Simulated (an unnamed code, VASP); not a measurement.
## Two plane-wave programs on MgTe

File INCAR:

```
PREC = Accurate
ENCUT = 600
EDIFF = 1E-6
ISMEAR = -1
SIGMA = 0.05
LREAL = False
LASPH = True
NELM = 100
ALGO = Normal
ISIF = 3
LWAVE = False
LCHARG = False
GGA = B5
ALDAX = 1.0
AGGAX = 1.0
AGGAC = 1.0
ALDAC = 0.0
IBRION = 2
NSW = 40
EDIFFG = -0.01
```

File KPOINTS:

```
Automatic mesh
0
Gamma
  7 7 4
```

POSCAR

```
MgTe
1.0
    4.5200000000      0.0000000000      0.0000000000
   -2.2600000000      3.9144348251      0.0000000000
    0.0000000000      0.0000000000      7.3300000000
Te Mg
2 2
Direct
    0.6666666667      0.3333333333      0.8850000000
    0.3333333333      0.6666666667      0.3850000000
    0.6666666667      0.3333333333      0.5000000000
    0.3333333333      0.6666666667      0.0000000000
```

The input input.yaml:

```yaml
crystal:
  lattice:
    - [4.52, 0.0, 0.0]
    - [-2.26, 3.9144348251, 0.0]
    - [0.0, 0.0, 7.33]
  atoms:
    - { symbol: Te, position: [0.6666666667, 0.3333333333, 0.885] }
    - { symbol: Te, position: [0.3333333333, 0.6666666667, 0.385] }
    - { symbol: Mg, position: [0.6666666667, 0.3333333333, 0.5] }
    - { symbol: Mg, position: [0.3333333333, 0.6666666667, 0.0] }
hamiltonian:
  xc: blyp
  pseudopotentials: { kind: paw }
kpoints:
  mp_grid: { grid: [7, 7, 4] }
scf:
  occupations: { method: fermi_dirac, width: 0.05 }
output:
  forces: true
  stress: true
  eigenvalues: true
relax:
  f_tol: 0.01
  max_steps: 40
  cell: { stress_tol: 0.05 }
```

Alike in both runs: task relaxation of cell and atoms; functional BLYP; k mesh 7 × 7 × 4; occupations fermi-dirac, width 0.05 eV; no spin polarisation.

```csv
,VASP,unnamed code
version,VASP 6.6.1,unnamed code
potentials or method,"VASP PAW PBE potentials, release 64 (Te, Mg)",unnamed-code PAW
plane-wave cutoff (eV),600,420
valence electrons in the cell,16,52
```

VASP gave:

```
gap on the k mesh at the Fermi level, each at its own relaxed structure (eV) : 2.28
relaxed volume (Å³/atom)                                                     : 35.84
relaxed cell length with the largest relative difference (Å)                 : 7.613
energy change over the relaxation (meV/atom)                                 : -41
```

Q: Which values does the unnamed code return?

A: gap on the k mesh at the Fermi level, each at its own relaxed structure (eV): 2.28; relaxed volume (Å³/atom): 35.74; relaxed cell length with the largest relative difference (Å): 7.603; energy change over the relaxation (meV/atom): -39.

The two sets of potentials don't hold the same shells in valence.

Caveats: spin-orbit coupling is left out, which moves the levels of the heavy elements; the PAW data sets were made with another functional, which shifts forces and pressure a little (VASP); the volume moved by +11 % from the deposited cell, more than functionals usually miss (VASP); odd divisions of the mesh miss points on the zone boundary, where band edges often lie, so the gap on the mesh can be too wide (unnamed code); the plane-wave basis is chosen anew once the cell has moved, so the energies of steps on either side of that aren't comparable (unnamed code); the volume moved by +10 % from the deposited cell, more than functionals usually miss (unnamed code); the PAW data sets come from PBE, with cores solved anew for the run's functional, which leaves a small shift of forces and pressure (unnamed code). BLYP gives volumes clearly too large for solids. Zero-point motion and thermal expansion aren't in these numbers.

Run times:

- unnamed code: 28 s of wall time on 1 thread of an Intel Xeon at 2.3 GHz, started by `dft run input.yaml --threads 1 --pin off --max-ram 3584MiB --backend cpu --events-out ev --progress --plain --runs-dir out`.

Each time is that of a single run on a shared host, so it is rough. The unnamed code's time covers its whole relaxation, of 5 steps. The unnamed code was a development build. These times show the scale of the cost.
